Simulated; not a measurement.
# CdAu (Pmma): reference runs

Reference runs on CdAu: the cell as given and a disturbed copy.

Everything below comes from runs of the program. Logs are shortened: lines on timing, memory, paths and dates and some standing lists are left out, and cuts for length are marked.

**1. The structure**

It takes space group Pmma (No. 51, orthorhombic). The conventional cell has a = 4.764 Å, b = 3.154 Å, c = 4.864 Å, α = 90.00°, β = 90.00°, γ = 90.00°. Au (site symmetry mm2) has 8 Cd at 2.90 to 2.92 Å and 4 Au at 3.00 to 3.15 Å as nearest neighbours. Cd (site symmetry mm2) has 8 Au at 2.90 to 2.92 Å and 4 Cd at 3.00 to 3.15 Å as nearest neighbours.

**2. Single point, PBE**

Input file input.yaml:

```yaml
crystal:
  lattice:
    - [4.7645, 0.0, 0.0]
    - [0.0, 3.154, 0.0]
    - [0.0, 0.0, 4.8644]
  atoms:
    - { symbol: Au, position: [0.75, 0.5, 0.188] }
    - { symbol: Au, position: [0.25, 0.5, 0.812] }
    - { symbol: Cd, position: [0.75, 0.0, 0.688] }
    - { symbol: Cd, position: [0.25, 0.0, 0.312] }
hamiltonian:
  xc: pbe
  pseudopotentials: { kind: paw }
kpoints:
  mp_grid: { grid: [6, 8, 6] }
scf:
  occupations: { method: fermi_dirac, width: 0.05 }
output:
  forces: true
  stress: true
  eigenvalues: true
  write_density: true
  write_potential: true
  elf: true
  volumetric_format: npy
```

Potentials or basis: built-in PAW.

Command:

```
$ dft run input.yaml --threads 2 --pin off --max-ram 5120MiB --backend cpu --events-out ev --progress --plain --runs-dir out
```

Log:

```text
Warning: RAYON_NUM_THREADS=2 ignored (pool sized by the plan → 2); use --threads N
Engine: dft, x86_64-unknown-linux-gnu
Pseudopotentials: kind: paw
Pseudopotential: Au, paw, valence charge 19, recommended cutoff 420 eV (normal), Au.paw
Pseudopotential: Cd, paw, valence charge 20, recommended cutoff 420 eV (normal), Cd.paw
Functional definition: PBE
  parameter kappa = 0.804
  parameter beta = 0.06672455060314922
  exchange = pbe_x(kappa = kappa, mu = beta*pi^2/3)
  correlation = pbe_c(beta = beta)
Crystal: 4 atoms, lattice volume = 73.098 Å³
Basis set: ecut = 420 eV, 1437 PW (Γ), exchange–correlation on 64×48×72 points (8 copies of the dense FFT grid, shifted against one another)
Bands: 47, of which v1, the nominal top of the filled ones, is band 39 counted from 1 (38 counted from 0)
Symmetry: 8 space group operations
Space group: Pmma (ITA 51), of the structure as read, at distance tolerance 4.2e-5 Å
k-points: 80 of 288
Non-local potential: Au, projectors of the file, l = 0: 3, l = 1: 2, l = 2: 2, l = 3: 1
Non-local potential: Cd, projectors of the file, l = 0: 3, l = 1: 2, l = 2: 2, l = 3: 1
PAW form: soft (Blöchl's): semilocal exchange-correlation on the pseudo side does not see the compensation charge
PAW one-centre angular grid: Au, 590 points (default); XC on 64 Gauss nodes
PAW one-centre angular grid: Cd, 590 points (default); XC on 64 Gauss nodes
Initial density: superposition of atomic densities (neutral atoms: chi_scale 0, normalization atom), corrected by the library's trained network
Initial wavefunctions: pseudopotential atomic-orbital guess
Functional: x = pbe(κ = 0.804, μ = 0.2195149727645171), c = pbe(β = 0.06672455060314922)
SCF iter   1: F=—  HF=-42808.185727 eV  |F-HF|=—  |Δ(HF+E_count)|=         —  Δρ=1.94e-3  dr2=1.84e-3  ethr=1.77e-3  ⟨swp⟩=6.0  Hψ=12740  notcnv=0  defer=33
preconditioner: auto → Kerker (q_TF=auto, 2.758 Å⁻¹)  [metal: Δε(μ)=0.021 eV  Ē_g=12.319 eV  σ=0.050 eV  W_gap=0.10  n_scr=30 (ndim 8)  ℏωp=29.5 eV  f_vac=0.000  D(μ)=1.41/eV (n_scr^D=8)]
SCF iter   2: F=—  HF=-42808.187486 eV  |F-HF|=—  |Δ(HF+E_count)|=   1.76e-3  Δρ=1.11e-3  dr2=5.73e-4  ethr=2.36e-6  ⟨swp⟩=2.0  Hψ=6197  notcnv=0  defer=127
SCF iter   3: F=—  HF=-42808.187611 eV  |F-HF|=—  |Δ(HF+E_count)|=   1.25e-4  Δρ=2.34e-4  dr2=3.17e-5  ethr=7.35e-7  ⟨swp⟩=2.0  Hψ=5299  notcnv=0  defer=127
SCF iter   4: F=—  HF=-42808.187599 eV  |F-HF|=—  |Δ(HF+E_count)|=   1.19e-5  Δρ=7.18e-5  dr2=2.67e-6  ethr=4.06e-8  ⟨swp⟩=2.1  Hψ=5120  notcnv=0  defer=127
SCF iter   5: F=—  HF=-42808.187599 eV  |F-HF|=—  |Δ(HF+E_count)|=   3.08e-7  Δρ=1.85e-5  dr2=3.28e-7  ethr=3.43e-9  ⟨swp⟩=2.1  Hψ=6187  notcnv=0  defer=127
SCF iter   6: F=-42808.187599 eV  HF=-42808.187599 eV  |F-HF|=1.67e-8  |Δ(HF+E_count)|=   5.90e-8  Δρ=6.01e-6  dr2=3.57e-8  ethr=1.28e-10  ⟨swp⟩=12.1  Hψ=23971  notcnv=0
SCF 1 converged in 6 iterations: F = -42808.187599 eV  dr2 = 3.57e-8
SCF converged after 6 iterations
Free energy (F): -42808.187599 eV
Harris-Foulkes:  -42808.187599 eV  (|F-HF|=1.67e-8)
Internal energy: -42808.176361 eV  (E = F + TS)
E sigma→0 (E₀):  -42808.181980 eV
Entropy (-TS):   -0.011238 eV (-2.810 meV/atom)
Fermi energy:    18.519875 eV
--- Per-component energies (eV) ---
  E_band       = -1139.835360
  E_kinetic    = 2221.854111
  E_local      = -8910.706522  (includes V_loc(G=0)·N_el)
  E_nonlocal   = 211.768208
  E_hartree    = 4067.450384
  E_xc         = -812.449165
  E_vxc        = -997.804743  (∫ρ·V_xc dr)
  E_paw        = -27577.533233  (= ΣΔE_a)
  E_vpaw       = -1799.842413  (= ΣTr[D̂ρ^β])
  E_aug_tail   = 0.002947  (compensation charges beyond the density's cutoff)
  E_ewald      = -12008.563089
  E_smearing   = -0.011238  (= −TS)
  E_closure    = 0.000000  (closes the sum)
  Σ components = -42808.187599   (vs F -42808.187599, Δ=0.00e0)
--- Forces (eV/Å), atoms counted from 1 ---
  atom   1  Au     0.00000000     0.00000000    -0.03565011
  atom   2  Au     0.00000000     0.00000000     0.03565011
  atom   3  Cd     0.00000000     0.00000000     0.21070940
  atom   4  Cd     0.00000000     0.00000000    -0.21070940
  max |Σ_I F_I| component: 0.00e0 eV/Å
--- Stress (GPa, compression-positive) ---
        6.618843       0.000000       0.000000
        0.000000       6.059103       0.000000
        0.000000       0.000000       7.310348
  P = ⅓ Tr σ = 6.6628 GPa (66.628 kbar)
--- Band table (eV; the first three rows and the last of 80) ---
  k-point 0: bands = ["-87.3290", "-87.3269", "-84.4001", "-84.3983", "-45.4707", "-45.4611", "-45.4517", "-45.4509", "-45.4501", "-45.4491", "-38.8016", "-38.7937", "-38.7776", "-38.7504", "-38.7370", "-38.7314", "8.7631", "8.8408", "8.9066", "9.0127", "9.1961", "9.5402", "9.5700", "9.7428", "9.7843", "9.9030", "10.0679", "12.3475", "13.2590", "13.3664", "13.5399", "14.3434", "14.6060", "14.7123", "14.9576", "14.9843", "15.0461", "16.6921", "17.1348", "18.2962", "20.3458", "23.3305", "23.8204", "24.8166", "25.8134", "28.7996", "30.8009"]
  k-point 1: bands = ["-87.3290", "-87.3269", "-84.4001", "-84.3983", "-45.4706", "-45.4609", "-45.4517", "-45.4509", "-45.4502", "-45.4491", "-38.8014", "-38.7936", "-38.7781", "-38.7506", "-38.7370", "-38.7314", "8.8965", "8.9421", "8.9750", "9.0630", "9.2103", "9.5558", "9.6140", "9.7436", "9.8074", "9.8884", "10.0156", "12.3258", "13.2261", "13.3771", "13.4422", "14.1130", "14.5939", "14.6257", "14.6326", "14.8446", "15.0535", "15.6860", "17.3157", "19.5181", "21.1574", "22.2769", "23.1291", "25.2110", "27.4880", "29.5468", "30.7070"]
  k-point 2: bands = ["-87.3290", "-87.3269", "-84.4001", "-84.3983", "-45.4705", "-45.4605", "-45.4516", "-45.4511", "-45.4503", "-45.4491", "-38.8010", "-38.7932", "-38.7790", "-38.7510", "-38.7370", "-38.7315", "8.9926", "9.0609", "9.1879", "9.2179", "9.4304", "9.5923", "9.7125", "9.8484", "9.8539", "9.8856", "9.9158", "11.9454", "13.0759", "13.2249", "13.4142", "13.6662", "14.1559", "14.4710", "14.5708", "14.6258", "14.6835", "15.0670", "18.5596", "19.8758", "21.0745", "21.7055", "23.8526", "26.2815", "29.5092", "29.9509", "30.3182"]
  k-point 79: bands = ["-87.3270", "-87.3270", "-84.3984", "-84.3984", "-45.4675", "-45.4675", "-45.4660", "-45.4660", "-45.4476", "-45.4476", "-38.7988", "-38.7988", "-38.7724", "-38.7724", "-38.7571", "-38.7571", "8.7912", "8.7912", "9.2063", "9.2063", "9.3924", "9.3924", "9.4515", "9.4515", "10.2140", "10.2140", "12.5415", "12.5415", "13.7168", "13.7168", "14.4162", "14.4162", "14.6389", "14.6389", "15.3476", "15.3476", "17.1275", "17.1275", "17.3185", "17.3185", "19.3385", "19.3385", "20.9615", "20.9615", "29.5862", "29.5862", "30.1105"]
```

rho_z.tsv:

```text
# z_ang	rho[e/angstrom^3]
# format = dft-planar-average/11
# lattice	4.764500000	0.000000000	0.000000000
# lattice	0.000000000	3.154000000	0.000000000
# lattice	0.000000000	0.000000000	4.864400000
# sites	4
# site	79	3.573375000	1.577000000	0.914507200
# site	79	1.191125000	1.577000000	3.949892800
# site	48	3.573375000	0.000000000	3.346707200
# site	48	1.191125000	0.000000000	1.517692800
0.000000	3.152251e-1
0.135122	3.569388e-1
0.270244	4.785808e-1
0.405367	6.645131e-1
0.540489	8.883878e-1
0.675611	1.120981e0
[... 28 lines left out ...]
4.594156	4.785808e-1
4.729278	3.569388e-1
```

v_z.tsv:

```text
# z_ang	v_es[eV]	v_tot[eV]
# format = dft-planar-average/11
# xc	pbe
# density_cutoff_ev	1680
# datasets	Au=:simpson_from_first_knot:soft	Cd=:simpson_from_first_knot:soft
# lattice	4.764500000	0.000000000	0.000000000
# lattice	0.000000000	3.154000000	0.000000000
# lattice	0.000000000	0.000000000	4.864400000
# sites	4
# site	79	3.573375000	1.577000000	0.914507200
# site	79	1.191125000	1.577000000	3.949892800
# site	48	3.573375000	0.000000000	3.346707200
# site	48	1.191125000	0.000000000	1.517692800
0.000000	1.686868e1	6.599478e0
0.135122	1.627967e1	5.885092e0
0.270244	1.484444e1	4.108675e0
0.405367	1.308344e1	1.832689e0
0.540489	1.122532e1	-6.614941e-1
0.675611	9.420295e0	-3.149371e0
[... 28 lines left out ...]
4.594156	1.484444e1	4.108675e0
4.729278	1.627967e1	5.885092e0
```

It took 7 s on 2 threads of Intel Xeon at 2.60GHz (Ice Lake), shared host; peak memory 0.54 GiB.

Results:

```yaml
Free_energy: -42808.1876 eV
Pressure: 6.7 GPa
Largest_force: 0.211 eV/Å
Band_gap_on_the_k_mesh: none (metal or under the smearing width)
```

Forces on the atoms (eV/Å):
```
Au   0.000  0.000 -0.036
Au   0.000  0.000  0.036
Cd   0.000  0.000  0.211
Cd   0.000  0.000 -0.211
```

Stress tensor (GPa, compression positive):
```
6.62 0.00 0.00
0.00 6.06 0.00
0.00 0.00 7.31
```

The run has no spin-orbit coupling, so splittings on Au are missing.

**3. Single point, PBE (atoms moved at random, drawn with an rms of 0.05 Å)**

Input file input.yaml:

```yaml
crystal:
  lattice:
    - [4.7645, 0.0, 0.0]
    - [0.0, 3.154, 0.0]
    - [0.0, 0.0, 4.8644]
  atoms:
    - { symbol: Au, position: [0.749264, 0.500646, 0.187742] }
    - { symbol: Au, position: [0.248743, 0.496201, 0.800999] }
    - { symbol: Cd, position: [0.752018, -0.00356, 0.685583] }
    - { symbol: Cd, position: [0.245763, -0.002237, 0.314664] }
hamiltonian:
  xc: pbe
  pseudopotentials: { kind: paw }
kpoints:
  mp_grid: { grid: [6, 8, 6] }
scf:
  occupations: { method: fermi_dirac, width: 0.05 }
output:
  forces: true
  stress: true
  eigenvalues: true
```

Potentials or basis: built-in PAW.

Command:

```
$ dft run input.yaml --threads 2 --pin off --max-ram 5120MiB --backend cpu --events-out ev --progress --plain --runs-dir out
```

Log:

```text
Warning: RAYON_NUM_THREADS=2 ignored (pool sized by the plan → 2); use --threads N
[... 9 set-up lines as earlier in the session ...]
Crystal: 4 atoms, lattice volume = 73.098 Å³
Basis set: ecut = 420 eV, 1437 PW (Γ), exchange–correlation on 64×48×72 points (8 copies of the dense FFT grid, shifted against one another)
Bands: 47, of which v1, the nominal top of the filled ones, is band 39 counted from 1 (38 counted from 0)
Symmetry: 1 space group operations
Space group: P1 (ITA 1), of the structure as read, at distance tolerance 4.2e-5 Å
k-points: 148 of 288 (time reversal used)
[... 8 set-up lines as earlier in the session ...]
SCF iter   1: F=—  HF=-42808.162929 eV  |F-HF|=—  |Δ(HF+E_count)|=         —  Δρ=1.96e-3  dr2=1.95e-3  ethr=1.77e-3  ⟨swp⟩=6.1  Hψ=23654  notcnv=0  defer=58
preconditioner: auto → Kerker (q_TF=auto, 2.758 Å⁻¹)  [metal: Δε(μ)=0.044 eV  Ē_g=12.315 eV  σ=0.050 eV  W_gap=0.22  n_scr=30 (ndim 8)  ℏωp=29.5 eV  f_vac=0.000  D(μ)=1.30/eV (n_scr^D=4)]
SCF iter   2: F=—  HF=-42808.164647 eV  |F-HF|=—  |Δ(HF+E_count)|=   1.72e-3  Δρ=1.11e-3  dr2=5.96e-4  ethr=2.50e-6  ⟨swp⟩=2.0  Hψ=11456  notcnv=0  defer=233
SCF iter   3: F=—  HF=-42808.164756 eV  |F-HF|=—  |Δ(HF+E_count)|=   1.09e-4  Δρ=2.41e-4  dr2=3.46e-5  ethr=7.64e-7  ⟨swp⟩=2.1  Hψ=9695  notcnv=0  defer=233
SCF iter   4: F=—  HF=-42808.164741 eV  |F-HF|=—  |Δ(HF+E_count)|=   1.50e-5  Δρ=7.32e-5  dr2=3.03e-6  ethr=4.44e-8  ⟨swp⟩=2.0  Hψ=9144  notcnv=0  defer=233
SCF iter   5: F=—  HF=-42808.164741 eV  |F-HF|=—  |Δ(HF+E_count)|=   1.52e-7  Δρ=1.99e-5  dr2=4.02e-7  ethr=3.88e-9  ⟨swp⟩=2.0  Hψ=11500  notcnv=0  defer=233
SCF iter   6: F=-42808.164741 eV  HF=-42808.164742 eV  |F-HF|=2.26e-8  |Δ(HF+E_count)|=   3.90e-8  Δρ=6.73e-6  dr2=4.68e-8  ethr=1.28e-10  ⟨swp⟩=8.5  Hψ=28046  notcnv=0
SCF 1 converged in 6 iterations: F = -42808.164741 eV  dr2 = 4.68e-8
SCF converged after 6 iterations
Free energy (F): -42808.164741 eV
Harris-Foulkes:  -42808.164742 eV  (|F-HF|=2.26e-8)
Internal energy: -42808.154225 eV  (E = F + TS)
E sigma→0 (E₀):  -42808.159483 eV
Entropy (-TS):   -0.010516 eV (-2.629 meV/atom)
Fermi energy:    18.523092 eV
--- Per-component energies (eV) ---
  E_band       = -1140.089874
  E_kinetic    = 2221.932054
  E_local      = -8919.199972  (includes V_loc(G=0)·N_el)
  E_nonlocal   = 211.771799
  E_hartree    = 4071.548617
  E_xc         = -812.471030
  E_vxc        = -997.833168  (∫ρ·V_xc dr)
  E_paw        = -27577.537268  (= ΣΔE_a)
  E_vpaw       = -1799.853182  (= ΣTr[D̂ρ^β])
  E_aug_tail   = 0.002933  (compensation charges beyond the density's cutoff)
  E_ewald      = -12004.201358
  E_smearing   = -0.010516  (= −TS)
  E_closure    = 0.000000  (closes the sum)
  Σ components = -42808.164741   (vs F -42808.164741, Δ=0.00e0)
--- Forces (eV/Å), atoms counted from 1 ---
  atom   1  Au    -0.09243556    -0.03531919    -0.15657468
  atom   2  Au     0.09395077     0.01130786     0.42723399
  atom   3  Cd    -0.13302205     0.02020059     0.32281014
  atom   4  Cd     0.13150860     0.00380931    -0.59351220
  max |Σ_I F_I| component: 4.27e-5 eV/Å
--- Stress (GPa, compression-positive) ---
        6.785444       0.006574      -0.054297
        0.006574       6.198189       0.012040
       -0.054297       0.012040       7.378650
  P = ⅓ Tr σ = 6.7874 GPa (67.874 kbar)
--- Band table (eV; the first three rows and the last of 148) ---
  k-point 0: bands = ["-87.3337", "-87.3170", "-84.4100", "-84.4056", "-45.4818", "-45.4700", "-45.4610", "-45.4595", "-45.4583", "-45.4558", "-38.7999", "-38.7887", "-38.7735", "-38.7468", "-38.7429", "-38.7238", "8.7561", "8.8230", "8.8912", "8.9937", "9.1891", "9.5183", "9.5588", "9.7318", "9.7749", "9.8977", "10.0606", "12.3612", "13.2763", "13.3825", "13.5318", "14.3764", "14.6366", "14.7158", "14.9603", "15.0092", "15.0258", "16.6903", "17.0957", "18.2705", "20.3839", "23.3146", "23.7376", "24.8156", "25.8337", "28.8762", "30.7991"]
  k-point 1: bands = ["-87.3337", "-87.3170", "-84.4100", "-84.4056", "-45.4817", "-45.4698", "-45.4610", "-45.4595", "-45.4584", "-45.4559", "-38.7998", "-38.7885", "-38.7739", "-38.7470", "-38.7430", "-38.7238", "8.8744", "8.9221", "8.9714", "9.0430", "9.2033", "9.5336", "9.6016", "9.7369", "9.7977", "9.8845", "10.0103", "12.3426", "13.2454", "13.3941", "13.4344", "14.1437", "14.6220", "14.6366", "14.6427", "14.8477", "15.0345", "15.6537", "17.3203", "19.4854", "21.1900", "22.2789", "23.0632", "25.2091", "27.4951", "29.6079", "30.7244"]
  k-point 2: bands = ["-87.3337", "-87.3170", "-84.4100", "-84.4056", "-45.4816", "-45.4694", "-45.4610", "-45.4597", "-45.4585", "-45.4559", "-38.7994", "-38.7882", "-38.7749", "-38.7474", "-38.7430", "-38.7239", "8.9738", "9.0310", "9.1608", "9.2154", "9.4108", "9.5675", "9.6977", "9.8349", "9.8581", "9.8851", "9.9316", "11.9583", "13.0918", "13.2394", "13.4434", "13.6782", "14.1581", "14.4755", "14.5976", "14.6299", "14.6490", "15.0501", "18.5701", "19.8698", "21.0728", "21.6564", "23.8718", "26.2764", "29.5022", "29.9827", "30.2693"]
  k-point 147: bands = ["-87.3327", "-87.3161", "-84.4090", "-84.4050", "-45.4783", "-45.4777", "-45.4737", "-45.4734", "-45.4565", "-45.4555", "-38.7977", "-38.7923", "-38.7809", "-38.7623", "-38.7589", "-38.7484", "8.7668", "8.7830", "9.1649", "9.1902", "9.3735", "9.4002", "9.4310", "9.4594", "10.1985", "10.2212", "12.5308", "12.5719", "13.7542", "13.7635", "14.3968", "14.4323", "14.6167", "14.6351", "15.3506", "15.3607", "17.1080", "17.1549", "17.2722", "17.3028", "19.2965", "19.3335", "20.9950", "21.0122", "29.5697", "29.6704", "30.0417"]
```

It took 14 s on 2 threads of Intel Xeon at 2.60GHz (Ice Lake), shared host; peak memory 0.64 GiB.

Results:

- Free energy: -42808.1647 eV
- Pressure: 6.8 GPa
- Largest force: 0.608 eV/Å
- Band gap on the k mesh: none (metal or under the smearing width)

Forces on the atoms (eV/Å):
```
Au  -0.092 -0.035 -0.157
Au   0.094  0.011  0.427
Cd  -0.133  0.020  0.323
Cd   0.132  0.004 -0.594
```

Levels at points of the mesh, in eV from the Fermi level:
```
              k point  band 36  band 37  band 38  band 39  band 40  band 41  band 42  band 43
   (0.00, 0.00, 0.00)    -3.51    -3.50    -1.83    -1.43    -0.25     1.86     4.79     5.21
  (0.00, 0.00, -0.50)    -4.00    -3.94    -3.47     1.32     1.51     1.78     2.07     8.21
  (0.00, -0.50, 0.00)    -3.30    -2.97    -2.00     2.27     2.62     3.68     3.78     4.18
 (0.00, -0.50, -0.50)    -3.62    -1.64    -1.60    -1.09    -0.78     4.21     4.79     5.27
  (-0.50, 0.00, 0.00)    -4.01    -3.62    -3.60     0.04     0.07     2.53     2.57     9.09
 (-0.50, 0.00, -0.50)    -4.35    -3.66    -3.64    -2.84    -2.82     9.53     9.60     9.90
 (-0.50, -0.50, 0.00)    -3.44    -1.35    -1.31    -1.17    -1.14     4.83     4.97     5.13
(-0.50, -0.50, -0.50)    -3.16    -1.42    -1.37    -1.25    -1.22     0.77     0.81     2.47
```

Spin-orbit coupling is left out, which matters for the levels of Au.
